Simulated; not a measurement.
# How the vibrations of C change with volume

All numbers below come from an electronic-structure code, DFT PBEsol, scalar-relativistic, plane waves, PAW. Plane waves to 420 eV; Γ-centred k mesh 12×12×12; fixed occupations. No spin polarisation. Phonons by linear response, acoustic sum rule imposed.

Equilibrium structure at this level:
```
CELL_PARAMETERS angstrom
0.00000 1.77690 1.77690
1.77690 0.00000 1.77690
1.77690 1.77690 0.00000
ATOMIC_POSITIONS crystal
C 0.50000 0.50000 0.50000
C 0.75000 0.75000 0.75000
```

Cells at 0.98 and 1.02 times the equilibrium volume were relaxed in shape and atoms as far as symmetry leaves them free; γ = −d ln ν / d ln V, modes matched by rank.

Question: Give the optical frequencies at Γ without the LO field (cm⁻¹) at the three volumes and the mode Grüneisen parameters.

Answer:
```
0.98 V     V  1.02 V     γ  degeneracy
  1333  1306    1280  1.01           3
```

Question: What pressures hold the two strained cells, and what bulk modulus follows?

Answer: 9.43 GPa at 0.98 V and -8.59 GPa at 1.02 V, so B = −dP/d ln V ≈ 450 GPa.

Question: How does the gap respond?

Answer: It is 4.11, 4.07 and 4.02 eV at 0.98, 1 and 1.02 V: dE_g/d ln V = -2.3 eV.

Question: And the dielectric constants (a third of the trace)?

Answer: ε∞: 5.84, 5.87, 5.90; ε0: 5.8, 5.9, 5.9, in order of rising volume.

Cost: 6 runs of about 0.94 core-minutes in all, on Intel Xeon Platinum 8488C (Sapphire Rapids) (shared hosts).